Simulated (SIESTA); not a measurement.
CaIrO3:

```
CELL_PARAMETERS angstrom
1.57330 -4.93450 0.00000
1.57330 4.93450 0.00000
0.00000 0.00000 7.30190
ATOMIC_POSITIONS crystal
Ir 0.00000 0.00000 0.00000
Ir 0.00000 0.00000 0.50000
Ca 0.75020 0.24980 0.25000
Ca 0.24980 0.75020 0.75000
O 0.62760 0.37240 0.55050
O 0.37240 0.62760 0.05050
O 0.37240 0.62760 0.44950
O 0.62760 0.37240 0.94950
O 0.07560 0.92440 0.25000
O 0.92440 0.07560 0.75000
```

```yaml
Program: SIESTA 5.4.2
Task: single point
Functional: PBE
Potentials_or_basis: PseudoDojo 0.4 standard (PBE files)
Basis: DZP (energy shift 0.003 Ry; two zetas on semicore shells; d shell added on Ca)
Grid_cutoff: 800 Ry
Energy_shift: 0.003 Ry
k_mesh: 9 × 9 × 4
Occupations: fermi-dirac, width 0.05 eV
Spin: no spin polarisation
```

On this cell: pressure 7.5 GPa; largest force 0.425 eV/Å; band gap on the k mesh none (metal or under the smearing width).

The same run follows on a disturbed copy (atoms moved at random, drawn with an rms of 0.05 Å):

```
Ir Ca O
1.0
     1.57330   -4.93450    0.00000
     1.57330    4.93450    0.00000
     0.00000    0.00000    7.30190
Ir Ca O
2 2 6
Direct
  0.99500 0.00659 0.00325
  0.99397 0.00177 0.49885
  0.73610 0.24107 0.25153
  0.25312 0.75082 0.74597
  0.62622 0.37007 0.55557
  0.36736 0.62308 0.05276
  0.38051 0.63274 0.44552
  0.62845 0.37650 0.94957
  0.08441 0.93767 0.24523
  0.92800 0.08296 0.74679
```

Q: What does the disturbed cell give?

A: The energy (extrapolated to zero smearing) moves by +14.4 meV/atom; pressure 8.0 GPa; largest force 1.775 eV/Å; band gap on the k mesh none (metal or under the smearing width).

Forces in eV/Å, atoms in the order of the input:
```
Ir  -0.105 -1.103 -1.387
Ir   0.493 -1.365 -0.197
Ca   0.306  0.083 -0.090
Ca   0.020  0.456  0.240
O    0.055  0.069 -0.474
O    0.272  0.984  0.167
O   -0.494  0.938 -0.149
O   -0.056 -0.017  0.146
O   -0.341 -0.395  1.074
O   -0.153  0.348  0.671
```

Stress tensor (GPa, compression positive):
```
11.50 -0.57  0.53
-0.57  6.18 -0.35
 0.53 -0.35  6.42
```

Caveats: short orbitals over semicore shells can move pressures by several GPa; the valence orbitals were made in a potential fitted to the semicore shell under them, which widens gaps by tenths of an eV or more; the basis of atomic orbitals isn't converged, which shifts pressures, moduli and gaps.

Cost: of two timed runs behind this (PBE single point; inputs of 10 atoms), the shorter took 8.8 min of wall time and the longer 9.7 min, on one thread of Arm Neoverse V1. Launch command: `siesta CaIrO3.fdf > CaIrO3.out 2>&1`. The hosts were shared with other jobs.
